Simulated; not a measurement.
## Property card for YSi$_{2}$Ir$_{2}$

Method: DFT PBEsol, scalar-relativistic, plane waves, PAW.

Settings: cutoff 420 eV, Γ-centred mesh 10×10×4 on the computed 10-atom cell, Gaussian smearing of 0.10 eV; no spin polarisation.

The structure is relaxed at this level of theory with its symmetry kept.

```cif
data_structure
_symmetry_space_group_name_H-M 'P4/nmm:1'
_symmetry_Int_Tables_number 129
_cell_length_a 4.0909
_cell_length_b 4.0909
_cell_length_c 9.7712
_cell_angle_alpha 90.000
_cell_angle_beta 90.000
_cell_angle_gamma 90.000
_cell_volume 163.52
loop_
_atom_site_label
_atom_site_type_symbol
_atom_site_symmetry_multiplicity
_atom_site_Wyckoff_symbol
_atom_site_fract_x
_atom_site_fract_y
_atom_site_fract_z
_atom_site_occupancy
Y1 Y 2 c 0.50000 0.00000 0.25395 1
Si1 Si 2 b 0.00000 0.00000 0.50000 1
Si2 Si 2 c 0.50000 0.00000 0.86888 1
Ir1 Ir 2 a 0.00000 0.00000 0.00000 1
Ir2 Ir 2 c 0.50000 0.00000 0.62847 1
```

| Property | Result |
| --- | --- |
| Space group | P4/nmm (No. 129) |
| Volume per atom | 16.35 Å³ |
| Formation energy from the elements' standard states (uncorrected) | -1.097 eV/atom |
| Kohn–Sham band gap | none (metal) |
| Density of states at the Fermi level | 5.25 states/eV per cell |
| Löwdin character within 0.5 eV of the Fermi level | Ir 5d 31 %, Y 4d 30 %, Si 3p 27 %, unprojected 6 % |
| Bulk modulus | 195 GPa |
| Its pressure derivative | 4.5 |
| Bader charges (e) | Y (2 in the cell) 1.70, Si (2 in the cell) 1.09, Si (2 in the cell) 1.08, Ir (2 in the cell) -1.44, Ir (2 in the cell) -2.43 |

Spin-orbit coupling is left out, which matters for the bands of heavy elements.

Cost: 6 runs of about 27 core-minutes in all, on Arm Neoverse V1 (shared hosts).